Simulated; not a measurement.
**HfSeS: moving Hf off its site**

HfSeS, P3m1, a = 3.702 Å, c = 6.283 Å (as given, not relaxed at this level: -1.4 GPa, forces to 0.08 eV/Å). The structure is a Materials Project entry; whether it is the stable form wasn't checked. The program: PBEsol, PAW, 420 eV, Γ-centred 9×9×6 mesh on 3 atoms, Gaussian smearing 0.05 eV; no spin polarisation.

```
Hf Se S
1.0
     3.70204    0.00000    0.00000
    -1.85102    3.20606    0.00000
     0.00000    0.00000    6.28316
Hf Se S
1 1 1
Direct
  0.66667 0.33333 0.98812
  0.00000 0.00000 0.24248
  0.33333 0.66667 0.76939
```

Atom 1 (Hf) moves by x along the unit vector (0.000, -0.841, -0.541), with its periodic images; all else is held. y is the free energy of the cell over the start, F the force along the path summed over the moved atoms.

```
 x (Å) y (meV) F (eV/Å)
-0.300        ?         ?
-0.225    198.2      1.96
-0.150     83.8      1.14
-0.075     21.8      0.54
 0.000      0.0      0.04
 0.075     16.7     -0.51
 0.150     81.1     -1.25
 0.225    211.5     -2.29
 0.300    433.4     -3.70
```

**Question.** Fit y = c1 x + c2 x² + c3 x³ to the energies of the other rows, give the force constant, and predict energy and force of the missing row.

**Answer.** Least squares on the rows shown. y = −117.75 x + 4059.6 x² + 3619.2 x³. The force constant is 2 c2 = 8.12 eV/Å² (for all images moving together, not for a lone atom). The force −dy/dx at the missing row is 1.58 eV/Å (computed 3.12). With a term in x⁴ added, the coefficient of x² becomes 3389, 17 % less, which shows how far this figure hangs on the form. At x = -0.300 the fit asked for gives 303.0 meV. The run gave 386.3 meV, so the fit is 83.3 meV too low, 19 % of the span of the series, against an rms of 7.8 meV on the fitted rows. The row lies outside the fitted range. With a term in x⁴ added, a fit to the same known rows predicts 384.9 meV, so most of the miss is curvature that the known rows already hold.

Spin–orbit coupling is left out, which can shift energies with elements as heavy as these.

Cost: 9 of the runs behind this (PBEsol single point; inputs of 3 atoms) took 4.7 to 11 s of wall time each (median 10 s), on one thread (processor not recorded). The program was a development build.
